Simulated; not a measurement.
## CdBr2: stationary points along a deformation path

Level of theory: DFT PBEsol, scalar-relativistic, plane waves, PAW. Cutoff 420 eV, Γ-centred 9×9×9 k-points, Gaussian smearing of 0.05 eV. No spin polarisation. Energies are free energies at this smearing, counted from the undisturbed cell; pressure is positive in compression.

The undisturbed cell (relaxed at this level; it needn't be the usual structure):

```xyz
3
Lattice="1.9847 1.1459 6.5697 -1.9847 1.1459 6.5697 0.0000 -2.2917 6.5697" Properties=species:S:1:pos:R:3 pbc="T T T"
Cd    0.0000    0.0000    0.0000
Br    0.0000    0.0000    5.0162
Br    0.0000    0.0000   14.6930
```

The cell holds layers and no dispersion correction was added, so their binding is poorly described.

At fixed volume and fractional coordinates, lengths along (0.000, 0.000, 1.000) are scaled against those across it; ρ is that ratio over its starting value. V = 29.882 Å³/atom. Δσ is the stress along the axis less the mean stress across it (compression positive).

| ρ | ΔE (meV/atom) | Δσ (GPa) | space group |
| --- | --- | --- | --- |
| 0.850 | 34.4 | 3.21 | R-3m |
| 0.920 | 9.5 | 1.79 | R-3m |
| 1.000 | 0.0 | 0.00 | R-3m |
| 1.100 | 14.4 | -2.52 | R-3m |
| 1.200 | 56.6 | -5.38 | R-3m |

Task: How does the stress give the slope of the energy, and where is the energy stationary?

Result: Along the path d ln(length) is 2/3 d ln ρ on the axis and −1/3 d ln ρ across it, so dE/d ln ρ = −(2/3) V Δσ: the energy falls with ρ where Δσ is positive. Δσ vanishes or changes sign at ρ = 1.000 (R-3m), a minimum at 0.0 meV/atom. Pairs of stationary points between two samples would go unseen, and could change a minimum read from distant neighbours into a maximum.

Task: Integrate that slope from ρ = 1 to 0.850 by the trapezoid rule.

Result: With V/N in Å³ and 1 eV/Å³ = 160.2 GPa the slopes at ρ = 1.000, 0.920, 0.850 are 1, -222, -399 meV/atom per unit of ln ρ. The steps add 9.3 + 24.6 = 33.9 meV/atom, against 34.4 from the energies; the trapezoid rule misses the curvature of the slope within each step.

Forces appear on the atoms along this scan, and letting them relax would lower the energy and soften the response.

Run times: 5 of the runs behind this (PBEsol single point; inputs of 3 atoms) took 7.9 to 9.4 s of wall time each (median 8.2 s), on one thread (processor not recorded). The program was a development build.
